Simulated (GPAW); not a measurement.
Here is a GPAW 26.7.0 calculation.

run.py

```python
from ase.calculators.mixing import SumCalculator
from ase.filters import FrechetCellFilter
from ase.io import read, write
from ase.optimize import BFGS
from dftd4.ase import DFTD4
from gpaw import GPAW, PW, setup_paths

setup_paths.insert(0, '.')

atoms = read('POSCAR')

calc = GPAW(mode=PW(600),
            xc='BLYP',
            kpts={'size': (6, 6, 3), 'gamma': True},
            occupations={'name': 'fermi-dirac', 'width': 0.05},
            nbands=18,
            convergence={'density': 1e-05, 'energy': 1e-05},
            eigensolver='davidson',
            maxiter=150,
            txt='gpaw.txt')
atoms.calc = SumCalculator([calc, DFTD4(method='blyp')])
opt = BFGS(FrechetCellFilter(atoms), trajectory='relax.traj', logfile='-')
done = opt.run(fmax=0.02, steps=60)
calc.write('gs.gpw')
write('result.traj', atoms)
print('Converged:', done)
print('Cell:', atoms.cell.cellpar().round(4))
print('Volume:', round(atoms.get_volume(), 4))
print(atoms.get_scaled_positions().round(5))
```

Contents of POSCAR:

```
GaAs
1.0
    3.9935904432      0.0000000000      0.0000000000
   -1.9967952216      3.4585507761      0.0000000000
    0.0000000000      0.0000000000      6.5861091900
As Ga
2 2
Direct
    0.6666666667      0.3333333333      0.8740159000
    0.3333333333      0.6666666667      0.3740159000
    0.6666666667      0.3333333333      0.4999841000
    0.3333333333      0.6666666667      0.9999841000
```

Potentials or basis: PAW data sets generated in the run's folder for this functional, pw.

Launch:

```bash
$ gpaw-setup -f BLYP As Ga
$ OMP_NUM_THREADS=1 python run.py
```

What does it give for the band gap on the k mesh?

0.23 eV, direct.

What does it give for the relaxed cell?

a = 4.015 Å, b = 4.015 Å, c = 6.632 Å, α = 90.00°, β = 90.00°, γ = 120.00°.

Forces on the atoms (eV/Å):
```
As   0.000  0.000  0.004
As   0.000  0.000  0.003
Ga   0.000  0.000 -0.004
Ga   0.000  0.000 -0.003
```

Caveat: the real-space grid changes only in steps as the cell moves. A hybrid or GW would open this gap; BLYP tends to underestimate it.

The BLYP+D4 cell relaxation behind this (4 atoms in its input) took 1.8 min of wall time on one thread of Arm Neoverse V1. The host was shared, so the time is rough.
